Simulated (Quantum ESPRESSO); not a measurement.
LaMg under changes of volume

One of the cells (31.167 Å³/atom); the others are scaled copies at fixed shape and fractional positions:

```
La Mg
1.0
     3.96500    0.00000    0.00000
     0.00000    3.96500    0.00000
     0.00000    0.00000    3.96500
La Mg
1 1
Cartesian
  1.9825 1.9825 1.9825
  0.0000 0.0000 0.0000
```

| Property | Result |
| --- | --- |
| Program | Quantum ESPRESSO 7.5 |
| Functional | PBE |
| Potentials or basis | SSSP 1.3 efficiency PBE |
| Cutoff | 748 eV |
| Density cutoff | 5987 eV |
| k mesh | 7 × 7 × 7 |
| Occupations | fermi-dirac, width 0.05 eV |
| Spin | no spin polarisation |

| volume (Å³/atom) | energy over the lowest point (meV/atom) | pressure (GPa) |
| --- | --- | --- |
| 29.297 | 16.34 | 2.7 |
| 29.921 | 7.71 | 1.8 |
| 30.544 | 2.36 | 1.0 |
| 31.167 | 0.00 | 0.3 |
| 31.791 | 0.38 | -0.4 |
| 32.414 | 3.26 | -1.0 |
| 33.037 | ? | ? |

Task: What does the run at 33.037 Å³/atom give?

Result: Energy over the lowest point 8.43 meV/atom; pressure -1.6 GPa.

Worked out: A Birch-Murnaghan fit of order 3 (a polynomial in V^(-2/3)) to the other rows has its minimum at 31.39 Å³/atom with B0 = V·E''(V) = 34 GPa and B' = 3.5. It gives 8.43 meV/atom at 33.037 Å³/atom, against the run's 8.43, and -dE/dV = -1.6 GPa, against -1.6.

Energies are extrapolated to zero smearing.

Cost: 7 timed runs behind this (PBE single point; inputs of 2 atoms) took 75 s to 1.7 min of wall time each (median 96 s), on one thread of Arm Neoverse V1. Launch command: `OMP_NUM_THREADS=1 pw.x -in pw.in > pw.out`. The hosts were shared with other jobs.
